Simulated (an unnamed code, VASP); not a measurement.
Given: the input of a run of the unnamed code on InAs.

input.yaml

```yaml
crystal:
  lattice:
    - [4.3113997005, 0.0, 0.0]
    - [-2.1556998503, 3.7337816665, 0.0]
    - [0.0, 0.0, 7.08878558]
  atoms:
    - { symbol: In, position: [0.3333333333, 0.6666666667, 0.00058814] }
    - { symbol: In, position: [0.6666666667, 0.3333333333, 0.50058814] }
    - { symbol: As, position: [0.3333333333, 0.6666666667, 0.37491186] }
    - { symbol: As, position: [0.6666666667, 0.3333333333, 0.87491186] }
hamiltonian:
  xc: lda
  pseudopotentials: { kind: paw }
kpoints:
  mp_grid: { grid: [7, 7, 4] }
scf:
  occupations: { method: fermi_dirac, width: 0.05 }
output:
  forces: true
  stress: true
relax:
  f_tol: 0.01
  max_steps: 40
  cell: { stress_tol: 0.05 }
```

Potentials or basis: unnamed-code PAW.

The run is started by

```sh
$ dft run input.yaml --threads 2 --pin off --max-ram 5632MiB --backend cpu --events-out ev --progress --plain --runs-dir out
```

Question: Set up the same calculation for VASP 6.6.1. Potentials there: VASP PAW LDA potentials, release 64 (In_d, As).

Answer: As run (the cutoff follows the program's own potentials):

The input INCAR:

```
PREC     = Accurate       # precision mode
ENCUT    = 600            # plane-wave cutoff, eV
EDIFF    = 1E-7           # SCF threshold, eV
ISMEAR   = -1             # smearing method
SIGMA    = 0.05           # smearing width, eV
LREAL    = F              # projectors in reciprocal space
LASPH    = T              # aspherical terms in the spheres
NELM     = 100            # most SCF steps
ALGO     = Normal         # electronic algorithm
ISIF     = 3              # what is computed and relaxed
LWAVE    = F              # write WAVECAR
LCHARG   = F              # write CHGCAR
GGA      = CA             # functional
IBRION   = 2              # ionic algorithm
NSW      = 60             # ionic steps
EDIFFG   = -0.01          # ionic threshold
```

File KPOINTS:

```
Automatic mesh
0
Gamma
  7 7 4
```

Contents of POSCAR:

```
InAs
1.0
    4.3113997005      0.0000000000      0.0000000000
   -2.1556998503      3.7337816665      0.0000000000
    0.0000000000      0.0000000000      7.0887855800
In As
2 2
Direct
    0.3333333333      0.6666666667      0.0005881400
    0.6666666667      0.3333333333      0.5005881400
    0.3333333333      0.6666666667      0.3749118600
    0.6666666667      0.3333333333      0.8749118600
```

Potentials or basis: VASP PAW LDA potentials, release 64 (In_d, As).

Launch:

```sh
$ cat potpaw_LDA.64/In_d/POTCAR potpaw_LDA.64/As/POTCAR > POTCAR
$ mpirun -np 1 vasp_std > vasp.out
```

Both were run:

|  | VASP | unnamed code | unnamed code less VASP |
| --- | --- | --- | --- |
| relaxed volume (Å³/atom) | 27.43 | 27.35 | -0.081 |
| relaxed cell length with the largest relative difference (Å) | 4.256 | 4.252 | -0.0044 |
| energy change over the relaxation (meV/atom) | -8 | -9 | -1.2 |

The two sets of potentials don't hold the same shells in valence.

Caveats: the plane-wave basis is chosen anew once the cell has moved, so the energies of steps on either side of that aren't comparable (unnamed code); the PAW data sets come from PBE, with cores solved anew for the run's functional, which leaves a small shift of forces and pressure (unnamed code).

Time and hardware:

- unnamed code: 27 s of wall time on 2 threads of an Intel Xeon at 2.5 GHz (Skylake/Cascade Lake), started by `dft run input.yaml --threads 2 --pin off --max-ram 5632MiB --backend cpu --events-out ev --progress --plain --runs-dir out`.

Each time is that of a single run on a host shared with other jobs, which can slow it. The unnamed code's time covers its whole relaxation, of 5 steps. The unnamed code was a development build.
